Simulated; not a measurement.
# Structure relaxation of Rb₂TiCl₆

These are results of an electronic-structure code, DFT r2SCAN, scalar-relativistic, plane waves, PAW, not measurements.

The start is a database structure of Rb₂TiCl₆, space group Fm-3m (No. 225).

The final relaxation ran on this input, with the default PAW datasets:

```yaml
crystal:
  lattice:
    - [0.0, 4.961, 4.961]
    - [4.961, 0.0, 4.961]
    - [4.961, 4.961, 0.0]
  atoms:
    - { symbol: Rb, position: [0.25, 0.25, 0.25] }
    - { symbol: Rb, position: [0.75, 0.75, 0.75] }
    - { symbol: Ti, position: [0.0, 0.0, 0.0] }
    - { symbol: Cl, position: [0.765, 0.235, 0.235] }
    - { symbol: Cl, position: [0.235, 0.765, 0.235] }
    - { symbol: Cl, position: [0.235, 0.765, 0.765] }
    - { symbol: Cl, position: [0.765, 0.235, 0.765] }
    - { symbol: Cl, position: [0.235, 0.235, 0.765] }
    - { symbol: Cl, position: [0.765, 0.765, 0.235] }
basis:
  ecutwfc: 500
kpoints:
  mp_grid: { grid: [6, 6, 6] }
hamiltonian:
  xc: r2scan
scf:
  occupations: { method: gaussian, width: 0.02 }
output:
  forces: true
  stress: true
  eigenvalues: true
relax:
  adjacent_minimum: "off"
  f_tol: 0.01
  max_steps: 80
  cell: { stress_tol: 0.05 }
```

Launched as:

```bash
dft run input.yaml --threads 1 --pin off --max-ram 2560MiB --backend cpu --events-out ev --progress --plain --runs-dir out
```

It took 110 s on 1 thread of Arm Neoverse V2 (shared host), peak memory 1.2 GiB.

The program printed at the end:

```
SCF converged after 6 iterations
Free energy (F): -15580.551844 eV
Harris-Foulkes:  -15580.551844 eV  (|F-HF|=5.46e-11)
Internal energy: -15580.551844 eV  (E = F + TS)
E sigma→0 (E₀):  -15580.551844 eV
Fermi energy:    3.123739 eV
--- Per-component energies (eV) ---
  E_band       = -611.642020
  E_kinetic    = 1622.005011
  E_local      = -4271.034083  (includes V_loc(G=0)·N_el)
  E_nonlocal   = 516.570787
  E_hartree    = 1460.004609
  E_xc         = -969.266744
  E_vxc        = -1246.003999  (∫ρ·V_xc dr)
  E_paw        = -10322.129549  (= ΣΔE_a)
  E_vpaw       = -221.540520  (= ΣTr[D̂ρ^β])
  E_aug_tail   = 0.000319  (compensation charges beyond the density's cutoff)
  E_vtau       = 68.351113  (kinetic-family band-sum trace: ∫τ·v_τ [+ j·A + Jᵃ·Aᵃ] dr)
  E_ewald      = -3615.336441
  E_core_change = -1.365753  (= ΣΔE_core)
  E_smearing   =  0.000000  (= −TS)
  E_closure    = 0.000000  (closes the sum)
  Σ components = -15580.551844   (vs F -15580.551844, Δ=0.00e0)
--- Forces (eV/Å), atoms counted from 1 ---
  atom   1  Rb     0.00000000     0.00000000     0.00000000
  atom   2  Rb     0.00000000     0.00000000     0.00000000
  atom   3  Ti     0.00000000     0.00000000     0.00000000
  atom   4  Cl     0.00403418     0.00000000     0.00000000
  atom   5  Cl     0.00000000     0.00403418     0.00000000
  atom   6  Cl    -0.00403418     0.00000000     0.00000000
  atom   7  Cl     0.00000000    -0.00403418     0.00000000
  atom   8  Cl     0.00000000     0.00000000     0.00403418
  atom   9  Cl     0.00000000     0.00000000    -0.00403418
  max |Σ_I F_I| component: 1.30e-17 eV/Å
--- Stress (GPa, compression-positive) ---
       -0.000219       0.000000       0.000000
        0.000000      -0.000219       0.000000
        0.000000       0.000000      -0.000219
  P = ⅓ Tr σ = -0.0002 GPa (-0.002 kbar)
--- Relaxed structure (3 steps of the walk, 3 accepted, 1 SCFs on fresh bases) ---
  F+E_penalty+E_count = -15580.55184397 eV   max|allowed force component| = 4.034e-3 eV/Å   (the final SCF, on the basis selected at the relaxed cell)
  cell:  # Å, volume = 250.7351 Å³
    - [0.000000, 5.004896, 5.004896]
    - [5.004896, 0.000000, 5.004896]
    - [5.004896, 5.004896, 0.000000]
  atoms:
    - { symbol: Rb, position: [0.250000, 0.250000, 0.250000] }
    - { symbol: Rb, position: [0.75, 0.75, 0.75] }
    - { symbol: Ti, position: [0.000000, 0.000000, 0.000000] }
    - { symbol: Cl, position: [0.765159, 0.234841, 0.234841] }
    - { symbol: Cl, position: [0.234841, 0.765159, 0.234841] }
    - { symbol: Cl, position: [0.234841, 0.765159, 0.765159] }
    - { symbol: Cl, position: [0.765159, 0.234841, 0.765159] }
    - { symbol: Cl, position: [0.234841, 0.234841, 0.765159] }
    - { symbol: Cl, position: [0.765159, 0.765159, 0.234841] }
```

Absolute energies hang on the potentials; compare differences alone.

The result has space group Fm-3m (No. 225). Rb has 12 Cl at 3.54 Å; Ti has 6 Cl at 2.35 Å; around Cl lie 1 Ti at 2.35 Å.

Against the elements it lies at -2.120 eV/atom. Energies over the elements count from the elements' standard structures at the same level (Cl₂ as a molecule), with no empirical corrections.

A structure relaxed within its symmetry needn't be a true minimum.